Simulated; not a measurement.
## LaSb, single run

Input:

```yaml
crystal:
  lattice:
    - [0.0, 3.259245, 3.259245]
    - [3.259245, 0.0, 3.259245]
    - [3.259245, 3.259245, 0.0]
  atoms:
    - { symbol: La, position: [0.0, 0.0, 0.0] }
    - { symbol: Sb, position: [0.5, 0.5, 0.5] }
  symmetry: { tolerance: 0.0003 }
kpoints:
  mp_grid: { grid: [5, 5, 5], shift: [0, 0, 0] }
magnetization:
  spin_polarized: false
scf:
  occupations: { method: fermi_dirac }
  max_iter: 80
hamiltonian:
  pseudopotentials: { kind: paw }
  xc: pbe
basis:
  ecutwfc: 420
  ecutrho_ratio: 1
output:
  forces: true
  stress: true
  eigenvalues: true
```

The command:

```bash
dft run input.yaml --threads 1 --pin off --max-ram 2560MiB --backend cpu --events-out ev --progress --plain --runs-dir out
```

Origin of the cell: a database entry, scaled a little.

The smearing width isn't typed, so it takes its default of 0.1 eV.

Output (shortened):

```
Warning: basis.ecutrho_ratio = 1 (ecutrho = 420 eV) is below the records' recommended 1680 eV
settings of this run that can trade accuracy for cost: basis.ecutrho_ratio < 4. Do not mix this run's numbers with those of runs without the same settings; the input reference describes each key
Pseudopotentials: kind: paw
Pseudopotential: La, paw, valence charge 11, recommended cutoff 420 eV (normal), La.paw
Pseudopotential: Sb, paw, valence charge 15, recommended cutoff 420 eV (normal), Sb.paw
Functional definition: PBE
  exchange = pbe_x(kappa = kappa, mu = beta*pi^2/3)
  correlation = pbe_c(beta = beta)
Crystal: 2 atoms, lattice volume = 69.244 Å³
Basis set: ecut = 420 eV, 1363 PW (Γ), exchange–correlation on 48×48×48 points (8 copies of the dense FFT grid, shifted against one another)
Bands: 17, of which v1, the nominal top of the filled ones, is band 13 counted from 1 (12 counted from 0)
Symmetry: 48 space group operations
[… 6 lines left out …]
Initial density: superposition of atomic densities (neutral atoms: chi_scale 0, normalization atom), corrected by the library's trained network
Functional: x = pbe(κ = 0.804, μ = 0.219515), c = pbe(β = 0.066725)
SCF iter   1: F=—  HF=-12737.202368 eV  Δρ=1.28e-3  dr2=2.09e-3
SCF iter   2: F=—  HF=-12737.201295 eV  Δρ=1.04e-3  dr2=1.18e-3
SCF iter   3: F=—  HF=-12737.200980 eV  Δρ=5.06e-4  dr2=6.79e-5
SCF iter   4: F=—  HF=-12737.201252 eV  Δρ=2.99e-4  dr2=8.28e-5
SCF iter   5: F=—  HF=-12737.201219 eV  Δρ=6.46e-5  dr2=4.68e-6
SCF iter   6: F=—  HF=-12737.201218 eV  Δρ=2.88e-5  dr2=5.30e-7
SCF iter   7: F=—  HF=-12737.201217 eV  Δρ=1.12e-5  dr2=1.02e-7
SCF iter   8: F=-12737.201217 eV  HF=-12737.201217 eV  Δρ=9.93e-7  dr2=9.71e-10
SCF 1 converged in 8 iterations: F = -12737.201217 eV  dr2 = 9.71e-10
SCF converged after 8 iterations
Free energy (F): -12737.201217 eV
Harris-Foulkes:  -12737.201217 eV  (|F-HF|=1.01e-9)
Internal energy: -12737.183959 eV  (E = F + TS)
E sigma→0 (E₀):  -12737.192588 eV
Entropy (-TS):   -0.017258 eV (-8.629 meV/atom)
[… 15 lines left out …]
  Σ components = -12737.201217   (vs F -12737.201217, Δ=0.00e0)
--- Forces (eV/Å), atoms counted from 1 ---
  atom   1  La     0.000000     0.000000     0.000000
  atom   2  Sb     0.000000     0.000000     0.000000
  max |Σ_I F_I| component: 0.0 eV/Å
--- Stress (GPa, compression-positive) ---
        1.166164      -0.000000       0.000000
       -0.000000       1.166164       0.000000
        0.000000       0.000000       1.166164
  P = ⅓ Tr σ = 1.1662 GPa (11.662 kbar)
settings of this run that can trade accuracy for cost: basis.ecutrho_ratio < 4. Do not mix this run's numbers with those of runs without the same settings; the input reference describes each key
```

Problem. What went wrong?

Solution. It holds a density cutoff below four times the waves': `basis.ecutrho_ratio` typed as 1. Self-consistency was reached. Its numbers aren't properties of the system.

It ran for 1.5 s on 1 thread of Arm Neoverse V1 (shared host), peak memory 0.29 GiB, from the program's own first density.
